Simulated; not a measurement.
Input and command of a plane-wave DFT calculation:

```yaml
crystal:
  lattice:
    - [6.8792056899, -1.85261741, 0.0]
    - [6.8792056899, 1.85261741, 0.0]
    - [-2.9827044981, 0.0, 5.6778342063]
  atoms:
    - { symbol: Mn, position: [0.0, 0.0, 0.0], spin: 4.46 }
    - { symbol: Cr, position: [0.25830877, 0.25830877, 0.27047666], spin: -2.89 }
    - { symbol: Cr, position: [0.74169123, 0.74169123, 0.72952334], spin: -2.89 }
    - { symbol: Se, position: [0.13096402, 0.13096402, 0.45815755], spin: 0.12 }
    - { symbol: Se, position: [0.86903598, 0.86903598, 0.54184245], spin: 0.12 }
    - { symbol: Se, position: [0.36324447, 0.36324447, 0.02480046] }
    - { symbol: Se, position: [0.63675553, 0.63675553, 0.97519954] }
basis:
  ecutwfc: 420
kpoints:
  mp_grid: { grid: [10, 10, 6] }
hamiltonian:
  xc: pbe
scf:
  occupations: { method: gaussian, width: 0.1 }
output:
  forces: true
  stress: true
  eigenvalues: true
  populations: true
  write_density: true
  write_potential: true
  elf: true
  volumetric_format: npy
magnetization:
  spin_polarized: true
```

```bash
dft run input.yaml --threads 2 --pin off --max-ram 5120MiB --backend cpu --events-out ev --progress --plain --runs-dir out
```

Processor: Arm Neoverse V2, 2 threads, on a host shared with other jobs.

How long does it run, and how much memory does it take?

About 3.8 min on 2 threads of Arm Neoverse V2 (shared host), peak memory 2.3 GiB. It solves 71 bands at 172 k points (the mesh reduced by the symmetry that the task leaves, which can be less than the crystal's) with about 2815 plane waves, in 17 SCF iterations.
